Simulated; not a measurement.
An input (plane waves, PAW) for LaF3 that has something wrong with it:

```yaml
crystal:
  lattice:
    - [-1.9241808267, 1.9241808267, 3.3172452459]
    - [1.9241808267, -1.9241808267, 3.3172452459]
    - [1.9241808267, 1.9241808267, -3.3172452459]
  atoms:
    - { symbol: La, position: [0.0, 0.0, 0.0] }
    - { symbol: F, position: [0.25, 0.75, 0.5] }
    - { symbol: F, position: [0.75, 0.25, 0.5] }
    - { symbol: F, position: [0.5, 0.5, 0.0] }
basis:
  ecutwfc: 500
  ecutrho_ratio: 4
kpoints:
  mp_grid: { grid: [8, 8, 8] }
hamiltonian:
  xc: r2scan
scf:
  occupations: { method: gaussian, width: 0.05 }
  max_iter: 3
output:
  forces: true
  stress: true
```

Launched as:
```sh
dft run input.yaml --threads 4 --pin off --max-ram 7168MiB --backend cpu --events-out ev --progress --plain --runs-dir out
```

Problem. What is wrong with it?

Solution. Too few SCF iterations. Against the sound input: scf.max_iter: 3.

What the program printed:

SCF trace (energy estimate counted from the last row):
```
iteration   ΔE (eV)  density residual (eV)
        1     0.049                1.07e-1
        2  -4.0e-03                1.58e-2
        3     0.000                1.12e-3
```

```
Error: did not converge after 3 iterations: dr2 = 1.12e-3 (threshold 1.00e-7), under the density mixer `msr1`, which `scf.mixing.algorithm: auto` chose by the deck's other keys (type `scf.mixing.algorithm: msr1` to keep it); raise `scf.max_iter`, which need not help a stalled SCF, or adjust the mixing (`scf.mixing`) or, under a smearing, its width (`scf.occupations.width`, in either direction: another width is another result); this SCF holds its density and magnetisation to the symmetry operations that it keeps, and cannot end on a state that breaks one of them: if the state sought breaks one, re-run with `crystal.symmetry.detect: false`, without `crystal.symmetry.time_reversal: true`, on a non-collinear deck whose state breaks time reversal, with `crystal.symmetry.time_reversal: false` beside it (there exact exchange or a DFT+U term alone can polarise the run; a magnetic state wants starting …
```

The run ended without convergence. Cost: 2.3 s on 4 threads of Intel(R) Xeon(R) Platinum 8259CL CPU @ 2.50GHz (Skylake/Cascade Lake), on a shared host, peak memory 0.49 GiB. The run before the change (r²SCAN, 500 eV, 8×8×8 mesh) gave:

```tsv
run	P (GPa)	gap on the mesh (eV)	cell moment (μB)	largest force component (eV/Å)
sound	0.0	5.85	–	0.000
```

The chain of runs began from a cell from COD that may be a prediction, expanded in volume.

Of that run: Semilocal functionals underestimate band gaps, commonly by a third or more.
